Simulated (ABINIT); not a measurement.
Runs of ABINIT 10.8.3 (patched build) on PbO (Litharge). It takes space group P4/nmm (No. 129, tetragonal). Conventional cell: a = 3.990 Å, b = 3.990 Å, c = 5.010 Å, α = 90.00°, β = 90.00°, γ = 90.00°. Pb (site symmetry 4mm) has 4 O at 2.33 Å as nearest neighbours. O (site symmetry -4m2) is surrounded by 4 Pb at 2.33 Å. 

```tsv
potentials or basis	cutoff (eV)	fine-grid cutoff	gap on the mesh (eV)	pressure (GPa)	largest force (eV/Å)
SG15 NC PBE v1.2	1143	-	1.40	(c)	0.02
SPMS NC PBE v1.0	1088	-	1.40	(d)	0.06
PseudoDojo NC SR PBE v0.4.1 standard	1143	-	1.40	3.5	0.07
JTH PAW PBE v2.0 sp	626	1224.51 eV	(a)	5.1	0.31
PseudoDojo NC SR PBE v0.4 stringent	1252	-	1.42	2.8	0.04
JTH PAW PBE v2.0	626	1224.51 eV	1.42	2.9	0.02
unnamed-code NC PBE	1252	-	1.42	(b)	0.01
```

Alike in all rows: task single point; level PBE; no spin polarisation; cell as given; k mesh 7 × 7 × 6; smearing fermi-dirac 0.05 eV.

Question: Fill in the values left out.

Answer: (a) 1.37; (b) 3.0; (c) 3.2; (d) 2.7.

Caveats: spin-orbit coupling is left out, which as a rule narrows the gap of such compounds by several tenths of an eV; an odd mesh through Γ misses points on the zone boundary, where band edges often lie; this set keeps more shells in the core, which shifts pressures and gaps (some runs).

A k mesh can miss the band edges, and the runs leave out spin-orbit coupling on Pb.

The runs don't all hold the same shells in valence.

Run times: 7 timed runs behind this (PBE single point; inputs of 4 atoms) needed 1.7 to 12 min of wall time each (median 4.8 min), on one thread of Arm Neoverse V1. Launch command: `abinit run.abi > log 2>&1`. The hosts were shared with other jobs.
